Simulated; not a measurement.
Stress against strain in SrGaGeH

```xyz
4
Lattice="4.2221 0.0000 0.0000 -2.1111 3.6564 0.0000 0.0000 0.0000 4.9691" Properties=species:S:1:pos:R:3 pbc="T T T"
Sr    0.0000    0.0000    0.0000
Ga    2.1111    1.2188    2.7752
Ge    0.0000    2.4376    2.1874
H     2.1111    1.2188    4.5000
```

Atom numbers follow the list: Sr1, Ga2, Ge3, H4.

The cell is COD entry 4124013, as deposited and not checked against the literature; nothing was relaxed.

All numbers below come from an electronic-structure code, DFT, PBEsol, all-electron LAPW, scalar-relativistic.

Numerical set-up: a Γ-centred 8×8×6 k mesh, Fermi–Dirac smearing of 0.03 eV, basis error target 1 meV/atom, no spin polarisation.

The strain is applied along the Cartesian axes of the cell as listed (γ is the engineering shear, twice εxy = εyz = εzx). Fractional coordinates are held (clamped ions).

σ is the change of stress from the unstrained cell, whose pressure is -1.31 GPa (positive in compression); in σ tension is positive, so slopes are stress–strain coefficients at that pressure.

Only quantities that a quadratic follows smoothly over the whole series are listed; rougher ones are left out.

```
      γ  σxy (GPa)  σyz (GPa)
-0.0200      -0.76      -0.80
-0.0100      -0.38      -0.40
 0.0000       0.00       0.00
 0.0200       0.76       0.78
```

Q: Fit the series and read off the stiffness at zero strain.

A: Least-squares fits y = p0 + p1 x + p2 x² to the rows give σxy (GPa): p1 = 38, p2 = 3.1e-13; σyz (GPa): p1 = 39.5, p2 = -23.

Q: One run, at γ = 0.0100, is withheld. Predict its row.

A: The fits give 0.38, 0.39; the run gave 0.38, 0.39.

Cost: 5 timed runs behind this (inputs of 4 atoms) took 2.8 to 7.5 min of wall time each (median 7.4 min), on one thread of Arm Neoverse V2. Launch command: `dft run input.yaml --threads 1 --pin off --max-ram 4096MiB --backend cpu --events-out ev --progress --plain --runs-dir out`. The hosts were shared, so the times are rough. The program was a development build.
